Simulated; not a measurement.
## What moves the field gradients of LaNbO4?

Cell of run 1: an entry of the Crystallography Open Database (COD).

Space group I4_1/a:1 (No. 88); a = 5.4001, c = 11.6661 Å.

| site | Wyckoff | site symmetry | x | y | z |
| --- | --- | --- | --- | --- | --- |
| La | 4b | -4.. | 0.0000 | 0.0000 | 0.5000 |
| Nb | 4a | -4.. | 0.0000 | 0.0000 | 0.0000 |
| O | 16f | 1 | 0.2441 | 0.1599 | 0.0850 |

One atom of each set is listed; the run and its k-mesh use a cell of 12 atoms with edges of 6.97, 6.97, 6.97 Å.

Relaxed positions (PBE, cell held):

La (0.0000, 0.0000, 0.5000)
Nb (0.0000, 0.0000, 0.0000)
O (0.2449, 0.1606, 0.0859)

All runs are DFT with the program (plane waves and PAW, scalar-relativistic unless spin–orbit coupling is named, Γ-centred meshes, Fermi–Dirac smearing where given) in this cell.

Run 1: PBE, atoms as given; 420 eV, 5×5×5 k-points, smearing 0.02 eV.
Run 2: PBE, atoms relaxed; 420 eV, 5×5×5 k-points, smearing 0.02 eV.
Run 3: r2SCAN, at the relaxed atoms; 500 eV, 5×5×5 k-points, smearing 0.02 eV.

```
run   La V_zz (η)  Nb V_zz (η)   O V_zz (η)
  1  -4.99 (0.00)  7.37 (0.00)  1.25 (0.48)
  2  -5.49 (0.00)  6.86 (0.00)  1.34 (0.41)
  3             ?            ?            ?
```

V_zz in 10²¹ V/m².

(1) Estimate the row of run 3.

Results:

(1) La: -5.69 (0.00); Nb: 6.86 (0.00); O: 1.46 (0.33). It lies nearest to run 2, from whose tensors on these sites it differs by 0.20 at most (largest principal value of the difference, on La). Taken one at a time, the positions of the atoms (as given or relaxed) move the tensors on these sites by up to 0.52 (largest principal value of the change, on Nb), the functional (r2SCAN with its higher cutoff) by 0.20 (La).

Without spin–orbit coupling (the program notes it for La and Nb) the gradients can shift by some per cent, and by up to a factor of two, as the program warns. In run 1 the atoms aren't at the calculated equilibrium (largest force 0.38 eV/Å).

Time and hardware: 3 timed runs behind this (inputs of 12 atoms) needed 9 to 21 s of wall time each, on one thread of AMD EPYC 9R45 (Zen 5). Launch command: `dft run input.yaml --threads 1 --pin off --max-ram 2560MiB --backend cpu --events-out ev --progress --plain --runs-dir out`. The hosts were shared with other jobs. The program was a development build.
